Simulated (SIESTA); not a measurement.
TiAu under changes of volume

One of the cells (17.228 Å³/atom); the others are scaled copies at fixed shape and fractional positions:

```xyz
2
Lattice="3.2540 0.0000 0.0000 0.0000 3.2540 0.0000 0.0000 0.0000 3.2540" Properties=species:S:1:pos:R:3 pbc="T T T"
Au    0.0000    0.0000    0.0000
Ti    1.6270    1.6270    1.6270
```

Measurements of this composition are mostly on another form, of space group No. 51.

```yaml
Program: SIESTA 5.4.2
Functional: PBEsol
Potentials_or_basis: PseudoDojo 0.4 standard (PBEsol files)
Basis: DZP (energy shift 0.003 Ry; two zetas on semicore shells)
Grid_cutoff: 800 Ry
Energy_shift: 0.003 Ry
k_mesh: 8 × 8 × 8
Occupations: fermi-dirac, width 0.05 eV
Spin: no spin polarisation
```

```tsv
volume (Å³/atom)	energy over the lowest point (meV/atom)	pressure (GPa)
16.194	7.08	5.3
16.538	0.00	1.7
16.883	0.21	-1.6
17.228	7.20	-4.6
17.572	20.26	-7.3
17.917	38.52	-9.5
18.261	?	?
```

Task: What does the run at 18.261 Å³/atom give?

Result: Energy over the lowest point 61.38 meV/atom; pressure -11.6 GPa.

Worked out: A Birch-Murnaghan fit of order 3 (a polynomial in V^(-2/3)) to the other rows has its minimum at 16.69 Å³/atom with B0 = V·E''(V) = 160 GPa and B' = 4.4. It gives 61.63 meV/atom at 18.261 Å³/atom, against the run's 61.38, and -dE/dV = -11.8 GPa, against -11.6.

Energies are extrapolated to zero smearing.

Caveats: short orbitals over semicore shells can move pressures by several GPa; the basis of atomic orbitals isn't converged, which shifts pressures, moduli and gaps.

Timing: 7 timed runs behind this (PBEsol single point; inputs of 2 atoms) took 65 to 81 s of wall time each (median 72 s), on one thread of Arm Neoverse V1. Launch command of the longest: `siesta < TiAu.fdf > TiAu.out 2>&1`. The hosts were shared, so the times are rough.
